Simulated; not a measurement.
C: stiffness from a series of strains

```yaml
crystal:
  lattice:
    - [0.00000, 2.12700, 3.34800]
    - [1.22800, 0.00000, 3.34800]
    - [1.22800, 2.12700, 0.00000]
  atoms:
    - { symbol: C, position: [0.16667, 0.83333, 0.16667] }
    - { symbol: C, position: [0.83333, 0.16667, 0.83333] }
```

Atoms are numbered in the order listed.

The cell is COD entry 9000046, as deposited and not checked against the literature; nothing was relaxed.

All numbers below come from DFT, PBE, all-electron LAPW, scalar-relativistic.

Settings: a Γ-centred 18×18×18 k mesh, Fermi–Dirac smearing of 0.05 eV, basis error target 0.25 meV/atom, no spin polarisation.

The strain is applied along the Cartesian axes of the cell as listed (the other components stay zero). Fractional coordinates are held (clamped ions).

σ is the change of stress from the unstrained cell, whose pressure is 4.53 GPa (positive in compression); in σ tension is positive, so slopes are stress–strain coefficients at that pressure. In a metal the k mesh adds noise.

Only quantities that a quadratic follows smoothly over the whole series are listed; rougher ones are left out.

```tsv
εxx = εyy	σzz (GPa)	σxx (GPa)
-0.0300	0.05	-44.54
-0.0200	0.03	-28.29
-0.0100	0.01	-13.48
0.0000	0.00	0.00
0.0200	-0.01	23.34
0.0300	-0.02	33.38
```

Problem. Fit the series and read off the stiffness at zero strain.

Solution. Least-squares fits y = p0 + p1 x + p2 x² to the rows give σzz (GPa): p1 = -1.1, p2 = 18; σxx (GPa): p1 = 1300, p2 = -6200. So C13 + C23 = -1 GPa and C11 + C12 = 1296 GPa, for these axes.

Problem. One run, at εxx = εyy = 0.0100, is withheld. Predict its row.

Solution. The fits give -0.01, 12.38; the run gave -0.01, 12.24.

Time and hardware: 7 timed runs behind this (inputs of 2 atoms) needed 64 s to 2.2 min of wall time each (median 96 s), on one thread of various Arm Neoverse and Intel Xeon processors. Launch command of the longest: `dft run input.yaml --threads 1 --pin off --max-ram 2048MiB --backend cpu --events-out ev --progress --plain --runs-dir out`. The hosts were shared, and the program was a development build.
